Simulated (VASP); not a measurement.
# NaHO: equation of state with PBE

Crystal: NaHO.

```
Na O H
1.0
     1.90565    1.10023    2.54051
    -1.90565    1.10023    2.54051
     0.00000   -2.20046    2.54051
Na O H
1 1 1
Direct
  0.01403 0.01403 0.01403
  0.48587 0.48587 0.48587
  0.61331 0.61331 0.61331
```

The cell comes from a database or a generator and needn't be the stable form of this composition.

* Program: VASP 6.6.1
* Task: equation of state
* Functional: PBE
* Potentials or basis: VASP PAW PBE potentials, release 64 (Na_pv, O, H)
* Cutoff: 520 eV
* k mesh: 9 × 9 × 9
* Occupations: fermi-dirac, width 0.05 eV
* Spin: no spin polarisation

The equilibrium volume is 10.60 Å³/atom and the bulk modulus at fixed shape and positions is 58 GPa. The pressure derivative of the bulk modulus is 4.0.

Energy against volume, from the lowest point:
| volume (Å³/atom) | energy (meV/atom) |
| --- | --- |
| 10.014 | 6.38 |
| 10.227 | 2.45 |
| 10.440 | 0.38 |
| 10.653 | 0.00 |
| 10.866 | 1.13 |
| 11.079 | 3.65 |
| 11.292 | 7.40 |

All runs of the series together: 4.3 min on 1 thread of Intel(R) Xeon(R) Platinum 8488C (Sapphire Rapids) (shared host).

Caveat: the cell was scaled at fixed shape and fractional positions, which overstates the stiffness of a crystal with free parameters, most of all of layers and chains.
